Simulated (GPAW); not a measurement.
Crystal: C.

```
CELL_PARAMETERS angstrom
2.52210 0.00000 0.00000
-1.26105 2.18420 0.00000
0.00000 0.00000 8.23710
ATOMIC_POSITIONS crystal
C 0.66667 0.33333 0.84375
C 0.33333 0.66667 0.34375
C 0.66667 0.33333 0.65625
C 0.33333 0.66667 0.15625
C 0.00000 0.00000 0.90625
C 0.00000 0.00000 0.40625
C 0.00000 0.00000 0.59375
C 0.00000 0.00000 0.09375
```

This is a hexagonal form of diamond, not graphite.

- Program: GPAW 26.7.0
- Task: relaxation of cell and atoms
- Functional: revPBE
- Dispersion: D3
- Potentials or basis: the program's PAW data sets (release 1.2.1) made for this functional
- Cutoff: 800 eV
- Basis: pw
- k mesh: 7 × 7 × 2
- Occupations: fermi-dirac, width 0.05 eV
- Spin: no spin polarisation

At the start: pressure 2.0 GPa; volume 5.67 Å³/atom.

Q: How do energy, volume and symmetry change on relaxing?

A: Over 8 steps the energy falls by 2.4 meV/atom and the volume is 5.70 Å³/atom (+0.5 %); space group P6_3/mmc (No. 194, to 0.05 Å).

Step by step:
```csv
step,energy change (eV),largest force (eV/Å),pressure (GPa),volume (Å³)
1,0.0000,0.3227,1.97,45.38
2,-0.0084,0.0802,1.77,45.39
3,-0.0113,0.0387,1.53,45.42
4,-0.0136,0.0956,1.18,45.46
5,-0.0174,0.1169,0.40,45.54
6,-0.0189,0.0633,-0.05,45.58
7,-0.0193,0.0128,-0.14,45.59
8,-0.0192,0.0005,-0.10,45.59
```

Final structure:
```yaml
crystal:
  lattice:
    - [2.51824, 0.00000, 0.00000]
    - [-1.25912, 2.18086, 0.00000]
    - [0.00000, 0.00000, 8.30074]
  atoms:
    - { symbol: C, position: [0.66667, 0.33333, 0.84445] }
    - { symbol: C, position: [0.33333, 0.66667, 0.34445] }
    - { symbol: C, position: [0.66667, 0.33333, 0.65555] }
    - { symbol: C, position: [0.33333, 0.66667, 0.15555] }
    - { symbol: C, position: [0.00000, 0.00000, 0.90695] }
    - { symbol: C, position: [0.00000, 0.00000, 0.40695] }
    - { symbol: C, position: [0.00000, 0.00000, 0.59305] }
    - { symbol: C, position: [0.00000, 0.00000, 0.09305] }
```

Caveat: the k mesh is coarse; the real-space grid changes only in steps as the cell moves.

Run time: the revPBE+D3 cell relaxation behind this (8 atoms in its input) took 2.2 min on one thread of Arm Neoverse V2. The host was shared with other jobs.
